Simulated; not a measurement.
SrClF (started from an entry of an open crystallographic database) at its r2SCAN geometry, run at 4 levels of theory. No spin polarisation and no zero-point or thermal motion.

The LDA input:
```yaml
crystal:
  lattice:
    - [4.1242039167, 0.0, 0.0]
    - [0.0, 4.1242039167, 0.0]
    - [0.0, 0.0, 6.9816188465]
  atoms:
    - { symbol: Sr, position: [0.5, 0.0, 0.2000461713] }
    - { symbol: Sr, position: [0.0, 0.5, 0.7999538287] }
    - { symbol: Cl, position: [0.5, 0.0, 0.6453919337] }
    - { symbol: Cl, position: [0.0, 0.5, 0.3546080663] }
    - { symbol: F, position: [0.0, 0.0, 0.0] }
    - { symbol: F, position: [0.5, 0.5, 0.0] }
kpoints:
  mp_grid: { grid: [6, 6, 4] }
  band_path:
    path:
      - [0.0, 0.0, 0.0]
      - [0.0, 0.5, 0.0]
      - [0.5, 0.5, 0.0]
      - [0.0, 0.0, 0.5]
      - [0.0, 0.5, 0.5]
      - [0.5, 0.5, 0.5]
    npoints: 1
hamiltonian:
  xc: lda
scf:
  occupations: { method: fixed }
  n_extra_bands: 5
output:
  forces: true
  stress: true
  eigenvalues: true
```

Main results, then, where recorded, the levels near the gap in eV from the Fermi energy (columns number the bands from 0), one row a point of the path (Γ, X, M, Z, R, A):
```
Crystal: 6 atoms, lattice volume = 118.751 Å³
Symmetry: 16 space group operations
Space group: P4/nmm (ITA 129)
```
```
Basis set: ecut = 420 eV, 2327 PW (Γ)
k-points: 30 of 144
SCF 1 converged in 7 iterations: F = -10578.690041 eV  dr2 = 1.58e-8
Free energy (F): -10578.690041 eV
Fermi energy:    4.255494 eV
--- Forces (eV/Å), atoms counted from 1 ---
  atom   1  Sr      0.00000      0.00000    -0.18573
  atom   2  Sr      0.00000      0.00000      0.18573
  atom   3  Cl      0.00000      0.00000      0.01094
  atom   4  Cl      0.00000      0.00000    -0.01094
  atom   5  F       0.00000      0.00000      0.00000
  atom   6  F       0.00000      0.00000      0.00000
--- Stress (GPa, compression-positive) ---
       -4.411672       0.000000       0.000000
        0.000000      -4.411672       0.000000
        0.000000       0.000000      -4.318234
  P = ⅓ Tr σ = -4.3805 GPa (-43.805 kbar)
```
```tsv
band_20	band_21	band_22	band_23	band_24	band_25	band_26
-0.924	-0.009	0.000	0.000	5.644	5.760	7.119
-0.634	-0.634	-0.301	-0.301	6.852	6.852	7.595
-0.700	-0.700	-0.370	-0.370	7.591	7.591	8.041
-0.795	-0.615	-0.056	-0.056	6.412	6.461	6.880
-0.596	-0.596	-0.166	-0.166	6.968	6.968	8.131
-0.566	-0.566	-0.451	-0.451	8.132	8.132	8.339
```

With LDA the gap is 5.64 eV and direct, at Γ.

HSE06. Against the first input these blocks differ (the band path and keys that only write files left aside):
```yaml
kpoints:
  mp_grid: { grid: [4, 4, 2] }
hamiltonian:
  xc: hse06
```

```
Basis set: ecut = 420 eV, 2327 PW (Γ)
k-points: 12 of 32
SCF 1 stopped early in 2 iterations: F = -10878.085774 eV  dr2 = 8.74e-5
Exchange kernel: α = 0.2500, screened, ω = 0.2079 Å⁻¹, Wigner–Seitz truncation, v(0) = 1030.3476 eV·Å³, q-mesh 4×4×2
SCF 2 stopped early in 7 iterations: F = -10884.655128 eV  dr2 = 5.86e-7
hybrid outer 1: dexx = +1.342e-2 eV, tail = 1.42e-5 eV
SCF 3 converged in 5 iterations: F = -10884.655219 eV  dr2 = 8.34e-11
hybrid outer 2: dexx = +2.925e-7 eV, tail = 7.09e-9 eV, Δε = 1.05e-3 eV, ΔF = 3.85e-3 eV/Å
Free energy (F): -10884.655219 eV
Fermi energy:    3.534043 eV
--- Forces (eV/Å), atoms counted from 1 ---
  atom   1  Sr      0.00000      0.00000      0.00204
  atom   2  Sr      0.00000      0.00000    -0.00204
  atom   3  Cl      0.00000      0.00000    -0.04000
  atom   4  Cl      0.00000      0.00000      0.04000
  atom   5  F       0.00000      0.00000      0.00000
  atom   6  F       0.00000      0.00000      0.00000
--- Stress (GPa, compression-positive) ---
        0.586757       0.000000       0.000000
        0.000000       0.586757       0.000000
        0.000000       0.000000       0.597125
  P = ⅓ Tr σ = 0.5902 GPa (5.902 kbar)
```
```tsv
band_20	band_21	band_22	band_23	band_24	band_25	band_26
-0.951	-0.042	0.000	0.000	7.364	7.647	8.953
-0.644	-0.644	-0.301	-0.301	8.625	8.625	9.461
-0.725	-0.725	-0.369	-0.369	9.471	9.471	9.903
-0.854	-0.572	-0.046	-0.046	8.157	8.208	8.713
-0.616	-0.616	-0.181	-0.181	8.732	8.732	10.007
-0.618	-0.618	-0.444	-0.444	10.032	10.032	10.267
```

The HSE06 gap is direct at Γ: 7.36 eV. With the atoms held, the mean pressure is +0.6 GPa (compression positive). The stress of a hybrid is loosely converged here.

Q: Another run on the same cell gave
```
Basis set: ecut = 420 eV, 2327 PW (Γ)
k-points: 12 of 32
SCF 1 stopped early in 2 iterations: F = -10878.085729 eV  dr2 = 1.24e-4
SCF 2 stopped early in 6 iterations: F = -10887.605395 eV  dr2 = 8.76e-6
hybrid outer 1: dexx = +4.326e-2 eV, tail = 7.54e-5 eV
SCF 3 converged in 6 iterations: F = -10887.605919 eV  dr2 = 1.20e-9
hybrid outer 2: dexx = +3.972e-6 eV, tail = 7.08e-8 eV, Δε = 1.52e-3 eV, ΔF = 1.95e-3 eV/Å
Free energy (F): -10887.605920 eV
Fermi energy:    2.598427 eV
--- Forces (eV/Å), atoms counted from 1 ---
  atom   1  Sr      0.00000      0.00000    -0.04253
  atom   2  Sr      0.00000      0.00000      0.04253
  atom   3  Cl      0.00000      0.00000    -0.02758
  atom   4  Cl      0.00000      0.00000      0.02758
  atom   5  F       0.00000      0.00000      0.00000
  atom   6  F       0.00000      0.00000      0.00000
--- Stress (GPa, compression-positive) ---
       -0.033827       0.000000       0.000000
        0.000000      -0.033827       0.000000
        0.000000       0.000000      -0.024864
  P = ⅓ Tr σ = -0.0308 GPa (-0.308 kbar)
```
```tsv
band_20	band_21	band_22	band_23	band_24	band_25	band_26
-0.986	-0.069	0.000	0.000	8.932	9.206	10.586
-0.668	-0.668	-0.319	-0.319	10.229	10.229	11.121
-0.766	-0.766	-0.389	-0.389	11.130	11.130	11.571
-0.897	-0.594	-0.043	-0.043	9.723	9.832	10.279
-0.640	-0.640	-0.202	-0.202	10.328	10.328	11.697
-0.664	-0.664	-0.462	-0.462	11.697	11.697	11.981
```
Which level of theory and mesh gave it?

A: It is DDH-PBE0, judged by the exchange loop and the size of the gap (a near hybrid could fit too), on 4×4×2; the blocks that differ from the first input, but for the band path:
```yaml
crystal:
  host: atoms
kpoints:
  mp_grid: { grid: [4, 4, 2] }
hamiltonian:
  xc:
    exchange: pbe
    correlation: pbe
    exx: { coeff: inverse_dielectric }
```
DDH-PBE0 gives a direct gap of 8.93 eV at Γ. The mean stress, 0.0 GPa, is small, and the program warns that its thresholds are loose for a hybrid's stress.

Q: Another run on the same cell gave
```
Basis set: ecut = 420 eV, 2327 PW (Γ)
k-points: 12 of 32
SCF 1 stopped early in 2 iterations: F = -10878.085973 eV  dr2 = 8.40e-5
SCF 2 stopped early in 7 iterations: F = -10884.943630 eV  dr2 = 1.35e-6
hybrid outer 1: dexx = +1.742e-2 eV, tail = 2.07e-5 eV
SCF 3 converged in 5 iterations: F = -10884.943823 eV  dr2 = 5.02e-10
hybrid outer 2: dexx = +6.578e-7 eV, tail = 1.14e-8 eV, Δε = 1.34e-3 eV, ΔF = 4.11e-3 eV/Å
Free energy (F): -10884.943824 eV
Fermi energy:    3.135712 eV
--- Forces (eV/Å), atoms counted from 1 ---
  atom   1  Sr      0.00000      0.00000    -0.00318
  atom   2  Sr      0.00000      0.00000      0.00318
  atom   3  Cl      0.00000      0.00000    -0.03716
  atom   4  Cl      0.00000      0.00000      0.03716
  atom   5  F       0.00000      0.00000      0.00000
  atom   6  F       0.00000      0.00000      0.00000
--- Stress (GPa, compression-positive) ---
        0.445720       0.000000       0.000000
        0.000000       0.445720       0.000000
        0.000000       0.000000       0.447832
  P = ⅓ Tr σ = 0.4464 GPa (4.464 kbar)
```
```tsv
band_20	band_21	band_22	band_23	band_24	band_25	band_26
-0.962	-0.048	0.000	0.000	8.107	8.370	9.712
-0.653	-0.653	-0.309	-0.309	9.376	9.376	10.224
-0.739	-0.739	-0.378	-0.378	10.232	10.232	10.666
-0.865	-0.586	-0.046	-0.046	8.904	8.963	9.446
-0.623	-0.623	-0.187	-0.187	9.481	9.481	10.776
-0.629	-0.629	-0.454	-0.454	10.792	10.792	11.038
```
Which level of theory and mesh gave it?

A: It is PBE0, judged by the exchange loop and the size of the gap (a near hybrid could fit too), on 4×4×2; the blocks that differ from the first input, but for the band path:
```yaml
kpoints:
  mp_grid: { grid: [4, 4, 2] }
hamiltonian:
  xc: pbe0
```
PBE0 gives a direct gap of 8.11 eV at Γ. The mean stress, +0.4 GPa, is small, and the program warns that its thresholds are loose for a hybrid's stress.

The hybrids run on coarser meshes, which limits their stresses and small splittings of levels.

Totals of different functionals can't be compared.

The meshes of the hybrids are coarse, so their gaps aren't converged to the digits shown.

Cost: 5 of the runs behind this (inputs of 6 atoms) needed 3.8 to 52 s of wall time each (median 21 s), on 2 threads (processor not recorded). For example: LDA single point, 3.8 s; PBE band structure, 7.3 s; PBE relaxation, 21 s; r2SCAN relaxation, 30 s. Launch command: `dft run input.yaml --threads 2 --pin off --max-ram 29491MiB --backend cpu --events-out ev --progress --plain --runs-dir out`. The times give a sense of scale, and aren't a controlled comparison. The program was a development build.
